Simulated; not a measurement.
Runs of the program on CuO (Tenorite). It takes space group C2/c (No. 15, monoclinic). Conventional cell: a = 4.684 Å, b = 3.423 Å, c = 5.129 Å, α = 90.00°, β = 99.54°, γ = 90.00°. Cu (site symmetry -1) has 4 O at 1.95 to 1.96 Å as nearest neighbours. O (site symmetry 2) is surrounded by 4 Cu at 1.95 to 1.96 Å.

| task | level | cutoff (eV) | points for each segment of the path | gap on the mesh (eV) | pressure (GPa) | V0 of scaled cells (Å³/atom) | B0 (GPa) | largest force (eV/Å) |
| --- | --- | --- | --- | --- | --- | --- | --- | --- |
| equation of state | r2SCAN | 500 | - | - | - | 10.06 | 187 | - |
| band structure | r2SCAN | 500 | 14 | none | -1.3 | - | - | (a) |
| band structure | LDA | 420 | 14 | none | (b) | - | - | 0.47 |
| equation of state | LDA | 420 | - | - | - | 9.62 | 208 | - |

Alike in all rows: potentials or basis built-in PAW; no spin polarisation; cell as given; k mesh 10 × 10 × 5; smearing fermi-dirac 0.05 eV.

Task: Estimate the missing entries.

Result: (a) 0.29; (b) -9.6.

Caveats: the run has no spin polarisation; the cell was scaled at fixed shape and fractional positions, which overstates the stiffness of a crystal with free parameters, most of all of layers and chains (some runs); semilocal functionals often make such compounds metallic where correlation or magnetic order opens a gap, which also shifts bond lengths (some runs); the PAW data sets come from PBE, with cores solved anew for the run's functional, which leaves a small shift of forces and pressure (some runs); the PAW data sets were made with another functional, which shifts forces and pressure a little (some runs).

A gap of «none» marks a metal or a gap under the smearing width.

Runs at the PBE level aren't shown here.

Wall times with 4 atoms in the input: LDA band structure, 12 s on one thread; r2SCAN band structure, 19 s on 2 threads; LDA equation of state, 38 s on 2 threads; r2SCAN equation of state, 78 s on 2 threads. They ran on Arm Neoverse V1 or Intel Xeon at 2.3 GHz. The times give a sense of scale, and aren't a controlled comparison. The hosts were shared, and the program was a development build.
